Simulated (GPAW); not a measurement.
# Si (Fd-3m) in GPAW: a series of runs, part 2 of 2

GPAW 26.7.0. Earlier steps stand in the parts before.

**5. Relaxation of cell and atoms, revPBE+D4**

The input, run.py:

```python
from ase.calculators.mixing import SumCalculator
from ase.filters import FrechetCellFilter
from ase.io import read, write
from ase.optimize import BFGS
from dftd4.ase import DFTD4
from gpaw import GPAW, PW

atoms = read('POSCAR')

calc = GPAW(mode=PW(600),
            xc='revPBE',
            kpts={'size': (8, 8, 8), 'gamma': True},
            occupations={'name': 'fermi-dirac', 'width': 0.05},
            nbands=11,
            convergence={'density': 1e-05, 'forces': 0.0001},
            maxiter=150,
            txt='gpaw.txt')
atoms.calc = SumCalculator([calc, DFTD4(method='revpbe')])
opt = BFGS(FrechetCellFilter(atoms), trajectory='relax.traj', logfile='-')
done = opt.run(fmax=0.02, steps=60)
calc.write('gs.gpw')
write('result.traj', atoms)
print('Converged:', done)
print('Cell:', atoms.cell.cellpar().round(4))
print('Volume:', round(atoms.get_volume(), 4))
print(atoms.get_scaled_positions().round(5))
```

The input, POSCAR:

```
Si
1.0
    0.0000000000      2.7218511865      2.7218511865
    2.7218511865      0.0000000000      2.7218511865
    2.7218511865      2.7218511865      0.0000000000
Si
2
Direct
    0.5000000000      0.5000000000      0.5000000000
    0.7500000000      0.7500000000      0.7500000000
```

Potentials or basis: the program's PAW data sets (release 1.2.1) made for this functional, pw.

On the command line:

```sh
> OMP_NUM_THREADS=1 python run.py
```

gpaw.txt:

```text
__  _  _
 | _ |_)|_||  |
 |__||  | ||/\| - 26.7.0

Input parameters:
  mode=PW(ecut=600.0),
  convergence={'density': 1e-05, 'forces': 0.0001},
  kpts=MonkhorstPack(size=(8, 8, 8), gamma=True),
  maxiter=150,
  nbands=11,
  occupations=Occupations(name='fermi-dirac', width=0.05),
  xc=XC(name='revPBE')

Diagonalizing LCAO Hamiltonian
Converting LCAO to pw mode

           Si

       Si

Atoms  # Å, Bohr magnetons
|   | symbol |        x |        y |        z |    initial magnetic moments |
|---|--------|----------|----------|----------|-----------------------------|
| 0 |     Si | 2.721851 | 2.721851 | 2.721851 | ( 0.0000,  0.0000,  0.0000) |
| 1 |     Si | 4.082777 | 4.082777 | 4.082777 | ( 0.0000,  0.0000,  0.0000) |

Unit cell  # Å
| periodic |        x |        y |        z |  lengths |    angles |
|----------|----------|----------|----------|----------|-----------|
|      yes | 0.000000 | 2.721851 | 2.721851 | 3.849279 | 60.000000 |
|      yes | 2.721851 | 0.000000 | 2.721851 | 3.849279 | 60.000000 |
|      yes | 2.721851 | 2.721851 | 0.000000 | 3.849279 | 60.000000 |

Number of symmetries: 24
Symmetry operations  # r_c * U_cc + t_c -> r_c
|    | kind |            matrix            |
|----|------|------------------------------|
|  0 |  E   |  1, 0, 0,  0, 1, 0,  0, 0, 1 |
|  1 |  σ   |  1, 0, 0,  0, 0, 1,  0, 1, 0 |
|  2 |  σ   |  1, 0,-1,  0, 1,-1,  0, 0,-1 |
|  3 |  C3  |  1, 0,-1,  0, 0,-1,  0, 1,-1 |
|  4 |  C3  |  1,-1, 0,  0,-1, 1,  0,-1, 0 |
|  5 |  σ   |  1,-1, 0,  0,-1, 0,  0,-1, 1 |
|  6 |  σ   |  0, 1, 0,  1, 0, 0,  0, 0, 1 |
|  7 |  C3  |  0, 1, 0,  0, 0, 1,  1, 0, 0 |
|  8 |  C2  |  0, 1,-1,  1, 0,-1,  0, 0,-1 |
[... 124 lines left out ...]
SCF iterations
|iter     | |      energy | eigst |  dens |force |
|---------|-|-------------|-------|-------|------|
|iter:   1| |  -10.337179 | -0.09 |       |      |
|iter:   2| |  -10.330761 | -2.54 | -0.81 |      |
|iter:   3| |  -10.268035 | -2.26 | -0.84 |      |
|iter:   4| |  -10.268773 | -3.15 | -1.45 |      |
|iter:   5| |  -10.268907c| -5.04 | -2.37 |      |
|iter:   6| |  -10.268914c| -6.67 | -3.29 |      |
|iter:   7| |  -10.268915c| -7.57c| -3.74 |      |
|iter:   8| |  -10.268915c| -8.18c| -4.86 |      |
|iter:   9| |  -10.268915c| -8.43c| -5.34c|      |
|iter:  10| |  -10.268915c| -9.79c| -6.40c|-16.14c|

Converged in 10 steps
Energy contributions relative to reference atoms: (reference = -15777.658606)

Energy contributions:
  Kinetic:          15.157629
[... 224 lines left out ...]
  Xc:              -12.137206
  Entropy:          -0.000020
  Spinorbit:         0.000000
  ----------------------------
  Free energy:     -10.264366
  Extrapolated:    -10.264356
[... 26 lines left out ...]
Stress tensor  # eV/Ang^3
|         x |         y |         z |
|-----------|-----------|-----------|
| -0.021103 |  0.000000 |  0.000000 |
|  0.000000 | -0.021103 | -0.000000 |
|  0.000000 | -0.000000 | -0.021103 |

Forces  # eV/Ang
|       x |       y |       z |
|---------|---------|---------|
| 0.00000 | 0.00000 | 0.00000 |  # Si   0
| 0.00000 | 0.00000 | 0.00000 |  # Si   1

Interpolating wave functions to new cell

           Si

       Si

Atoms  # Å, Bohr magnetons
|   | symbol |        x |        y |        z |    initial magnetic moments |
|---|--------|----------|----------|----------|-----------------------------|
| 0 |     Si | 2.699709 | 2.699709 | 2.699709 | ( 0.0000,  0.0000,  0.0000) |
| 1 |     Si | 4.049564 | 4.049564 | 4.049564 | ( 0.0000,  0.0000,  0.0000) |

Unit cell  # Å
| periodic |         x |        y |        z |  lengths |    angles |
|----------|-----------|----------|----------|----------|-----------|
|      yes | -0.000000 | 2.699709 | 2.699709 | 3.817965 | 60.000000 |
|      yes |  2.699709 | 0.000000 | 2.699709 | 3.817965 | 60.000000 |
|      yes |  2.699709 | 2.699709 | 0.000000 | 3.817965 | 60.000000 |

Number of symmetries: 24
Symmetry operations  # r_c * U_cc + t_c -> r_c
|    | kind |            matrix            |
|----|------|------------------------------|
|  0 |  E   |  1, 0, 0,  0, 1, 0,  0, 0, 1 |
|  1 |  σ   |  1, 0, 0,  0, 0, 1,  0, 1, 0 |
|  2 |  σ   |  1, 0,-1,  0, 1,-1,  0, 0,-1 |
|  3 |  C3  |  1, 0,-1,  0, 0,-1,  0, 1,-1 |
|  4 |  C3  |  1,-1, 0,  0,-1, 1,  0,-1, 0 |
|  5 |  σ   |  1,-1, 0,  0,-1, 0,  0,-1, 1 |
|  6 |  σ   |  0, 1, 0,  1, 0, 0,  0, 0, 1 |
|  7 |  C3  |  0, 1, 0,  0, 0, 1,  1, 0, 0 |
|  8 |  C2  |  0, 1,-1,  1, 0,-1,  0, 0,-1 |
[... 124 lines left out ...]
SCF iterations
|iter     | |      energy | eigst |  dens |force |
|---------|-|-------------|-------|-------|------|
|iter:   1| |  -10.246305 | -2.52 |       |      |
|iter:   2| |  -10.246068 | -5.43 | -1.99 |      |
|iter:   3| |  -10.244387c| -4.30 | -2.02 |      |
|iter:   4| |  -10.244300c| -5.18 | -2.70 |      |
|iter:   5| |  -10.244300c| -6.33 | -3.40 |      |
|iter:   6| |  -10.244300c| -7.60c| -4.49 |      |
|iter:   7| |  -10.244300c| -8.17c| -4.95 |      |
|iter:   8| |  -10.244300c| -9.61c| -5.82c|      |
|iter:   9| |  -10.244300c|-10.57c| -6.27c|-16.06c|

Converged in 9 steps
Energy contributions relative to reference atoms: (reference = -15777.658606)

Energy contributions:
  Kinetic:          17.551178
  Coulomb:         -15.276014
  Zero:             -0.027961
  External:          0.000000
  Xc:              -12.491490
  Entropy:          -0.000027
  Spinorbit:         0.000000
  ----------------------------
  Free energy:     -10.244313
  Extrapolated:    -10.244300
[... 26 lines left out ...]
Stress tensor  # eV/Ang^3
|         x |         y |         z |
|-----------|-----------|-----------|
| -0.033212 | -0.000000 | -0.000000 |
| -0.000000 | -0.033212 |  0.000000 |
| -0.000000 |  0.000000 | -0.033212 |

Forces  # eV/Ang
|        x |        y |        z |
|----------|----------|----------|
|  0.00000 |  0.00000 |  0.00000 |  # Si   0
| -0.00000 | -0.00000 | -0.00000 |  # Si   1

# Writing to gs.gpw (mode='')
```

stdout:

```text
Step          Energy          fmax
BFGS:    0      -11.435381        0.273947
BFGS:    1      -11.438205        0.208320
BFGS:    2      -11.441960        0.007675
Converged: True
Cell: [ 3.818  3.818  3.818 60.    60.    60.   ]
Volume: 39.3533
[[0.5  0.5  0.5 ]
 [0.75 0.75 0.75]]
```

Results:

| Property | Result |
| --- | --- |
| Free energy | -11.4420 eV |
| Relaxed volume | 19.68 Å³/atom |
| Relaxed cell | a = 3.818 Å, b = 3.818 Å, c = 3.818 Å, α = 60.00°, β = 60.00°, γ = 60.00° |
| Space group after relaxing (to 0.05 Å) | Fd-3m (No. 227) |
| Energy gained by relaxing | 3.3 meV/atom |
| Ionic steps | 3 |
| Pressure after relaxing | 0.1 GPa |
| Band gap on the k mesh | 0.62 eV, indirect (least direct gap 2.57 eV) |
| Dispersion energy per atom | -0.599 eV |

Step by step:
| step | energy change (eV) | largest force (eV/Å) | pressure (GPa) | volume (Å³) |
| --- | --- | --- | --- | --- |
| 1 | 0.0000 | 0.0000 | -2.18 | 40.33 |
| 2 | -0.0028 | 0.0000 | -1.66 | 40.09 |
| 3 | -0.0066 | 0.0000 | 0.06 | 39.35 |

Final structure:
```xyz
2
Lattice="0.0000 2.6997 2.6997 2.6997 0.0000 2.6997 2.6997 2.6997 0.0000" Properties=species:S:1:pos:R:3 pbc="T T T"
Si    2.6997    2.6997    2.6997
Si    4.0496    4.0496    4.0496
```

Caveat: the real-space grid changes only in steps as the cell moves.

**6. Overview**

```tsv
task	level	potentials or basis	cell	gap on the mesh (eV)	pressure (GPa)	relaxed volume (Å³/atom)
relaxation of the atoms	PBE	GPAW PAW data sets (gpaw-data 1.2.1), pw	atoms relaxed from: strain = -0.01	0.50	-	-
relaxation of cell and atoms	revPBE+D3(BJ)	the program's PAW data sets (release 1.2.1) made for this functional, pw	relaxed	0.62	0.1	19.67
relaxation of cell and atoms	revPBE+D4	the program's PAW data sets (release 1.2.1) made for this functional, pw	relaxed	0.62	0.1	19.68
```

Alike in all rows: no spin polarisation; k mesh 8 × 8 × 8; cutoff (eV) 600; smearing fermi-dirac 0.05 eV.

Caveats: the real-space grid changes only in steps as the cell moves; the density grid can change from cell to cell, which puts small steps into energies and stress (some runs); the relaxation stopped at its first step, so nothing moved (some runs).

Absolute energies hang on the potentials; compare differences alone.
